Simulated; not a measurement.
Structure search: one MnIr candidate

Level of theory: DFT PBE, scalar-relativistic, plane waves, PAW. Cutoff 420 eV, Gaussian smearing, Γ-centred meshes. Cell and atoms relax first on a coarse mesh and then on a finer one. In between, the cell is made exact in the group found at 0.06 Å. In metals the finer mesh still leaves noise of several meV/atom or more. The steps can't lower the symmetry of their start, moments included. Collinear spin, starting moments -4 4 0 0 μB in the order of the atoms.

The guess for MnIr was made by a generator: random cell by space group and Wyckoff sites (P6_3/mmc, No. 194). Lengths were set from tabulated atomic sizes, so they are only a guess.

```
Mn Ir
1.0
     3.69700    0.00000    0.00000
    -1.84850    3.20170    0.00000
     0.00000    0.00000    5.56249
Mn Ir
2 2
Direct
  0.00000 0.00000 0.00000
  0.00000 0.00000 0.50000
  0.33333 0.66667 0.25000
  0.66667 0.33333 0.75000
```

Energies over the elements count from the elements' standard structures at the same level, with no fitted energy shifts.

Task: What does it relax into?

Result: The symmetry goes from P6_3/mmc (No. 194) to P-3m1 (No. 164). The volume per atom shrinks by 6.7 %, from 16.5 to 15.4 Å³. The shortest distance goes from 2.55 Å (Mn–Ir) to 2.39 Å (Mn–Mn). Conventional cell: a = 3.855 Å, c = 4.773 Å. Around Mn on its first site lie 2 Mn at 2.39 Å and 6 Ir at 2.47 Å; around Mn on its second site lie 2 Mn at 2.39 Å and 6 Ir at 2.59 Å; around Ir lie 6 Mn at 2.47–2.59 Å and 3 Ir at 3.08 Å.

Space group P-3m1 (No. 164). a = 3.855 Å, b = 3.855 Å, c = 4.773 Å, α = 90.00°, β = 90.00°, γ = 120.00°
```json
{"atom": "Mn", "site": "1a", "symmetry": "-3m.", "x": "0.0000", "y": "0.0000", "z": "0.0000"}
{"atom": "Mn", "site": "1b", "symmetry": "-3m.", "x": "0.0000", "y": "0.0000", "z": "0.5000"}
{"atom": "Ir", "site": "2d", "symmetry": "3m.", "x": "0.3333", "y": "0.6667", "z": "0.2223"}
```

Task: How does it come out in energy, and is it a metal?

Result: The formation energy is +0.40 eV/atom. The gap on the 12×12×10 mesh of the 4-atom cell is 0 eV (a metal), the net moment per atom is 0.17 μB and the moment by site is Mn -2.2, 2.8 μB.

It can't be a ground state, since the elements alone are lower.

The last run used collinear spin and Gaussian smearing of 0.10 eV. Spin–orbit coupling, which can matter for Ir, is left out. The magnetic state reached may not be the lowest. A structure relaxed within its symmetry needn't be a true minimum. Another cell of MnIr relaxed alike, in P4/mmm (a cell as deposited in COD), lies 0.51 eV/atom lower, so this cell isn't the stable form at this level. Site moments count only spheres around the atoms; the net moment includes the space between them.

Wall time of the runs, where recorded: PBE single point (4 atoms), 5.3 s; PBE cell relaxation (3 runs, 2 to 4 atoms), 26 s to 10 min each. They ran on one thread of Intel Xeon 6975P-C (Granite Rapids). Launch command: `dft run input.yaml --threads 1 --pin off --max-ram 2560MiB --backend cpu --events-out ev --progress --plain --runs-dir out`. The times give a sense of scale, and aren't a controlled comparison. The hosts were shared, so the times are rough. The program was a development build.
